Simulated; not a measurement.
How much do the gradients of Ba7BrClF12 depend on the method?

Cell: a computed structure from the Materials Project (it need not be an observed phase), atoms as given.

```cif
data_Ba7BrClF12
_symmetry_space_group_name_H-M 'P-6'
_symmetry_Int_Tables_number 174
_cell_length_a 10.8058
_cell_length_b 10.8058
_cell_length_c 4.2495
_cell_angle_alpha 90.000
_cell_angle_beta 90.000
_cell_angle_gamma 120.000
loop_
_atom_site_label
_atom_site_type_symbol
_atom_site_symmetry_multiplicity
_atom_site_Wyckoff_symbol
_atom_site_fract_x
_atom_site_fract_y
_atom_site_fract_z
Ba1 Ba 3 k 0.9550 0.7299 0.5000
Ba4 Ba 1 e 0.6667 0.3333 0.0000
Ba5 Ba 3 j 0.0768 0.4406 0.0000
Br Br 1 a 0.0000 0.0000 0.0000
Cl Cl 1 d 0.3333 0.6667 0.5000
F10 F 3 k 0.7155 0.7701 0.5000
F13 F 3 k 0.8848 0.4507 0.5000
F16 F 3 j 0.0980 0.7010 0.0000
F19 F 3 j 0.7883 0.6078 0.0000
```

One atom of each set is listed.

First run. The numbers come from a DFT calculation (PBE, plane waves and PAW, scalar-relativistic, 420 eV cutoff, Γ-centred 3×3×6 k-points, Fermi–Dirac smearing 0.02 eV).

| site | V_zz (10²¹ V/m²) | η |
| --- | --- | --- |
| Ba1 | 5.42 | 0.00 |
| Ba4 | 8.58 | 0.00 |
| Ba5 | -5.00 | 0.14 |
| Br | 1.94 | 0.00 |
| Cl | 0.93 | 0.00 |
| F10 | 0.56 | 0.18 |
| F13 | -1.60 | 0.02 |
| F16 | 0.49 | 0.22 |
| F19 | 0.67 | 0.19 |

Second run. The same atoms and settings, except that the functional is r2SCAN and the cutoff is 500 eV.

Problem. Given the first result, estimate the second.

Solution. 

| site | V_zz | η | change of V_zz |
| --- | --- | --- | --- |
| Ba1 | 5.59 | 0.06 | +0.17 |
| Ba4 | 9.03 | 0.00 | +0.45 |
| Ba5 | -5.19 | 0.14 | -0.19 |
| Br | 1.49 | 0.00 | -0.45 |
| Cl | 0.75 | 0.00 | -0.18 |
| F10 | 0.57 | 0.33 | +0.01 |
| F13 | -1.61 | 0.08 | -0.01 |
| F16 | 0.46 | 0.05 | -0.03 |
| F19 | 0.55 | 0.22 | -0.12 |

The largest change of V_zz is on Ba4, from 8.58 to 9.03. In per cent, |V_zz| changes by +3 to +5 on Ba, -23 on Br, -19 on Cl, -18 to +2 on F (all sites that start above 0.5). Where |V_zz| stays above 0.1, η moves most on F16, from 0.22 to 0.05.

Without spin–orbit coupling (the program notes it for Ba) the gradients can shift by some per cent, and by up to a factor of two, as the program warns.

Time and hardware: of two timed runs behind this (inputs of 21 atoms), the shorter took 81 s of wall time and the longer 2.5 min, on one thread of Arm Neoverse V2. Launch command: `dft run input.yaml --threads 1 --pin off --max-ram 2560MiB --backend cpu --events-out ev --progress --plain --runs-dir out`. The hosts were shared, and the program was a development build.
